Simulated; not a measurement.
# HfPbO3 (Pm-3m): density of states with BLYP

Aim: the density of states of HfPbO3 with BLYP.

Everything below comes from runs of the program. Logs are shortened: lines on timing, memory, paths and dates and some standing lists are left out, and cuts for length are marked.

### 1 The structure

It takes space group Pm-3m (No. 221, cubic). The conventional cell has a = 4.155 Å, b = 4.155 Å, c = 4.155 Å, α = 90.00°, β = 90.00°, γ = 90.00°. Around Pb (site symmetry m-3m) lie 12 O at 2.94 Å. Hf (site symmetry m-3m) has 6 O at 2.08 Å as nearest neighbours. Around O (site symmetry 4/mmm) lie 2 Hf at 2.08 Å.

The cell comes from a database or a generator and needn't be the stable form of this composition.

### 2 Density of states, BLYP

The input, input.yaml:

```yaml
crystal:
  lattice:
    - [4.155481, 0.0, 0.0]
    - [0.0, 4.155481, 0.0]
    - [0.0, 0.0, 4.155481]
  atoms:
    - { symbol: Pb, position: [0.0, 0.0, 0.0] }
    - { symbol: Hf, position: [0.5, 0.5, 0.5] }
    - { symbol: O, position: [0.5, 0.5, 0.0] }
    - { symbol: O, position: [0.5, 0.0, 0.5] }
    - { symbol: O, position: [0.0, 0.5, 0.5] }
hamiltonian:
  xc: blyp
  pseudopotentials: { kind: paw }
kpoints:
  mp_grid: { grid: [7, 7, 7] }
scf:
  occupations: { method: tetrahedron }
  n_extra_bands: 12
output:
  forces: true
  stress: true
  dos: { projected: false, de: 0.05, nscf_kmesh: { grid: [11, 11, 11] } }
  write_density: true
  write_potential: true
  elf: true
  volumetric_format: npy
```

Potentials or basis: built-in PAW.

Started as:

```bash
> dft run input.yaml --threads 2 --pin off --max-ram 5632MiB --backend cpu --events-out ev --progress --plain --runs-dir out
```

Standard output:

```text
Warning: output.forces, output.stress, relax.cell or npt_langevin: where a Kohn–Sham band that disperses or a degenerate level is filled in part under the method tetrahedron, the forces or the stress that this run publishes need not agree with its energy (scf.occupations.method in the input reference, under Limitations); prefer a smearing scheme for the forces or the stress
Warning: RAYON_NUM_THREADS=2 ignored (pool sized by the plan → 2); use --threads N
scf.n_extra_bands = 12 over 29 filled bands (N_el = 58.0): the run solves 41 bands
Engine: dft, aarch64-unknown-linux-gnu
Pseudopotentials: kind: paw
Pseudopotential: Pb, paw, valence charge 14, recommended cutoff 420 eV (normal), Pb.paw
Pseudopotential: Hf, paw, valence charge 26, recommended cutoff 420 eV (normal), Hf.paw
Pseudopotential: O, paw, valence charge 6, recommended cutoff 420 eV (normal), O.paw
Functional definition: BLYP
  parameter beta = 0.0042
  parameter a = 0.04918
  parameter b = 0.132
  parameter c = 0.2533
  parameter d = 0.349
  exchange = b88_x(beta = beta)
  correlation = lyp_c(a = a, b = b, c = c, d = d)
Crystal: 5 atoms, lattice volume = 71.757 Å³
Basis set: ecut = 420 eV, 1365 PW (Γ), exchange–correlation on 60×60×60 points (8 copies of the dense FFT grid, shifted against one another)
Bands: 41, of which v1, the nominal top of the filled ones, is band 29 counted from 1 (28 counted from 0)
Symmetry: 48 space group operations
Space group: Pm-3m (ITA 221), of the structure as read, at distance tolerance 4.2e-5 Å
k-points: 20 of 343
Non-local potential: Pb, projectors of the file, l = 0: 2, l = 1: 2, l = 2: 2, l = 3: 2
Non-local potential: Hf, projectors of the file, l = 0: 3, l = 1: 2, l = 2: 2, l = 3: 3
Non-local potential: O, projectors of the file, l = 0: 2, l = 1: 2, l = 2: 1
PAW form: soft (Blöchl's): semilocal exchange-correlation on the pseudo side does not see the compensation charge
PAW frozen core: Pb, regenerated for the run's functional, and the local potential with it (the file was generated under x = pbe(κ = 0.804, μ = 0.2195149727645171), c = pbe(β = 0.06672455060314922))
PAW frozen core: Hf, regenerated for the run's functional, and the local potential with it (the file was generated under x = pbe(κ = 0.804, μ = 0.2195149727645171), c = pbe(β = 0.06672455060314922))
PAW frozen core: O, regenerated for the run's functional, and the local potential with it (the file was generated under x = pbe(κ = 0.804, μ = 0.2195149727645171), c = pbe(β = 0.06672455060314922))
PAW one-centre angular grid: Pb, 590 points (default); XC on 64 Gauss nodes
PAW one-centre angular grid: Hf, 590 points (default); XC on 64 Gauss nodes
PAW one-centre angular grid: O, 110 points (default); XC on 64 Gauss nodes
Initial density: superposition of atomic densities (neutral atoms: chi_scale 0, normalization atom), corrected by the library's trained network
Initial wavefunctions: pseudopotential atomic-orbital guess
Functional: x = b88, c = lyp
SCF iter   1: F=—  HF=-29393.288702 eV  |F-HF|=—  |Δ(HF+E_count)|=         —  Δρ=1.96e-2  dr2=2.22e-1  ethr=1.77e-3  ⟨swp⟩=6.2  Hψ=3225  notcnv=0  defer=5
preconditioner: auto → Resta (q_TF=auto, 2.633 Å⁻¹)  ε∞=3.7  [insulator: Δε(μ)=3.064 eV  Ē_g=19.802 eV  n_scr=26 (ndim 8)  ℏωp=32.8 eV  f_vac=0.007  ε∞_Penn≈3.7]
SCF iter   2: F=—  HF=-29393.238758 eV  |F-HF|=—  |Δ(HF+E_count)|=   4.99e-2  Δρ=5.59e-3  dr2=1.84e-2  ethr=3.83e-4  ⟨swp⟩=2.1  Hψ=1289  notcnv=0  defer=116
SCF iter   3: F=—  HF=-29393.234992 eV  |F-HF|=—  |Δ(HF+E_count)|=   3.77e-3  Δρ=1.52e-3  dr2=2.10e-3  ethr=3.18e-5  ⟨swp⟩=2.1  Hψ=1219  notcnv=0  defer=116
SCF iter   4: F=—  HF=-29393.234940 eV  |F-HF|=—  |Δ(HF+E_count)|=   5.27e-5  Δρ=3.92e-4  dr2=1.33e-4  ethr=3.62e-6  ⟨swp⟩=3.0  Hψ=1242  notcnv=0  defer=116
SCF iter   5: F=—  HF=-29393.234779 eV  |F-HF|=—  |Δ(HF+E_count)|=   1.61e-4  Δρ=1.66e-4  dr2=1.74e-5  ethr=2.29e-7  ⟨swp⟩=3.0  Hψ=1483  notcnv=0  defer=116
SCF iter   6: F=—  HF=-29393.234752 eV  |F-HF|=—  |Δ(HF+E_count)|=   2.70e-5  Δρ=4.06e-5  dr2=1.78e-6  ethr=3.01e-8  ⟨swp⟩=2.2  Hψ=1430  notcnv=0  defer=116
SCF iter   7: F=-29393.234752 eV  HF=-29393.234752 eV  |F-HF|=3.87e-8  |Δ(HF+E_count)|=   6.18e-8  Δρ=8.40e-6  dr2=3.92e-8  ethr=1.72e-10  ⟨swp⟩=10.0  Hψ=6173  notcnv=0
SCF 1 converged in 7 iterations: F = -29393.234752 eV  dr2 = 3.92e-8
NSCF: frozen V_eff on 56 k-points
SCF converged after 7 iterations
Stability not checked: this state was not tested for a lower state beside it, because cold or Methfessel-Paxton smearing, or corrected tetrahedra, fill the levels in a way that the test cannot read (fill_not_monotonic; see scf.lower_state_search)
Free energy (F): -29393.234752 eV
Harris-Foulkes:  -29393.234752 eV  (|F-HF|=3.87e-8)
Internal energy: -29393.234752 eV  (E = F + TS)
E sigma→0 (E₀):  -29393.234752 eV
Fermi energy:    11.501240 eV
--- Per-component energies (eV) ---
  E_band       = -58.730991
  E_kinetic    = 1233.105625
  E_local      = -8254.277742  (includes V_loc(G=0)·N_el)
  E_nonlocal   = -749.909202
  E_hartree    = 3695.598854
  E_xc         = -736.748221
  E_vxc        = -671.809615  (∫ρ·V_xc dr)
  E_paw        = -17869.607682  (= ΣΔE_a)
  E_vpaw       = 992.953913  (= ΣTr[D̂ρ^β])
  E_aug_tail   = 0.007734  (compensation charges beyond the density's cutoff)
  E_ewald      = -6711.379639
  E_core_change = -0.024480  (= ΣΔE_core)
  E_smearing   = -0.000000  (= −TS)
  E_closure    = 0.000000  (closes the sum)
  Σ components = -29393.234752   (vs F -29393.234752, Δ=0.00e0)
--- Forces (eV/Å), atoms counted from 1 ---
  atom   1  Pb    -0.00000000     0.00000000     0.00000000
  atom   2  Hf     0.00000000    -0.00000000    -0.00000000
  atom   3  O      0.00000000    -0.00000000    -0.00000000
  atom   4  O      0.00000000    -0.00000000    -0.00000000
  atom   5  O      0.00000000     0.00000000    -0.00000000
  max |Σ_I F_I| component: 6.02e-29 eV/Å
--- Stress (GPa, compression-positive) ---
        5.916722       0.000000       0.000000
        0.000000       5.916722      -0.000000
        0.000000       0.000000       5.916722
  P = ⅓ Tr σ = 5.9167 GPa (59.167 kbar)
--- Band table (eV; the first three rows and the last of 20) ---
  k-point 0: bands = ["-48.3619", "-17.1399", "-17.1399", "-17.1399", "-5.3769", "-4.7645", "-4.7645", "-4.2033", "-4.2033", "-4.2033", "-4.0109", "-4.0109", "1.8352", "1.8352", "1.8352", "1.8727", "1.8727", "1.8727", "1.8732", "5.2727", "8.9725", "8.9725", "8.9725", "10.6528", "10.6528", "10.6528", "11.1826", "11.1826", "11.1826", "15.8883", "15.8883", "15.8883", "17.9565", "17.9565", "17.9565", "20.0436", "20.0436", "21.6230", "21.6230", "21.9789", "28.3822"]
  k-point 1: bands = ["-48.3618", "-17.1653", "-17.1392", "-17.1392", "-5.2920", "-4.7336", "-4.6936", "-4.2070", "-4.2070", "-4.2029", "-4.0435", "-3.9902", "1.8362", "1.8362", "1.8469", "1.8725", "1.8731", "1.8743", "1.8743", "5.1092", "9.0102", "9.0102", "9.0504", "10.5118", "10.5118", "10.6102", "10.7408", "11.1404", "11.1404", "15.8978", "16.2477", "16.2477", "17.0058", "17.8886", "17.8886", "20.0994", "20.7147", "21.8234", "21.9672", "23.0028", "27.6195"]
  k-point 2: bands = ["-48.3616", "-17.2213", "-17.1375", "-17.1375", "-5.1359", "-4.6506", "-4.5155", "-4.2152", "-4.2152", "-4.2022", "-4.1306", "-3.9102", "1.8382", "1.8382", "1.8721", "1.8731", "1.8784", "1.8784", "1.8792", "4.7993", "8.4884", "9.0927", "9.0927", "10.1890", "10.1890", "10.5187", "10.7274", "11.1289", "11.1289", "15.4746", "15.9195", "16.7685", "16.7685", "18.0254", "18.0254", "20.1929", "21.6405", "22.3755", "22.7605", "25.3414", "26.5792"]
  k-point 19: bands = ["-48.3604", "-17.2561", "-17.2560", "-17.2560", "-4.5223", "-4.5035", "-4.5035", "-4.1787", "-4.1787", "-3.5990", "-3.5739", "-3.5739", "1.8675", "1.8886", "1.8886", "1.8888", "1.9531", "1.9561", "1.9561", "5.1972", "7.3019", "7.3019", "7.4036", "7.7575", "7.9156", "7.9156", "11.4765", "11.4765", "11.5004", "16.7746", "17.1929", "17.1929", "19.2889", "19.3235", "19.3235", "22.7381", "22.7381", "23.0673", "24.8865", "24.8865", "25.6605"]
```

It took 4.8 s on 2 threads of Arm Neoverse V1, shared host; peak memory 0.39 GiB.

What came out:

| Property | Result |
| --- | --- |
| Free energy | -29393.2348 eV |
| Pressure | 5.9 GPa |
| Band gap on the k mesh | 2.79 eV, indirect (least direct gap 2.93 eV) |

States per cell in windows of 1 eV (zero at the valence-band top; states under -8 eV left out):
```tsv
from (eV)	total
-8.0	0.71
-7.0	1.29
-6.0	0.00
-5.0	0.25
-4.0	3.45
-3.0	4.31
-2.0	3.88
-1.0	6.02
0.0	0.10
1.0	0.00
2.0	0.04
3.0	1.19
4.0	2.62
5.0	3.43
6.0	2.96
7.0	1.76
```

Caveat: odd divisions of the mesh miss points on the zone boundary, where band edges often lie, so the gap on the mesh can be too wide; the pressure holds a Pulay correction of +0.6 GPa for the finite cutoff; spin-orbit coupling is left out, which as a rule narrows the gap of such compounds by several tenths of an eV; the PAW data sets come from PBE, with cores solved anew for the run's functional, which leaves a small shift of forces and pressure; with tetrahedron occupations forces and stress needn't match the slope of the energy.
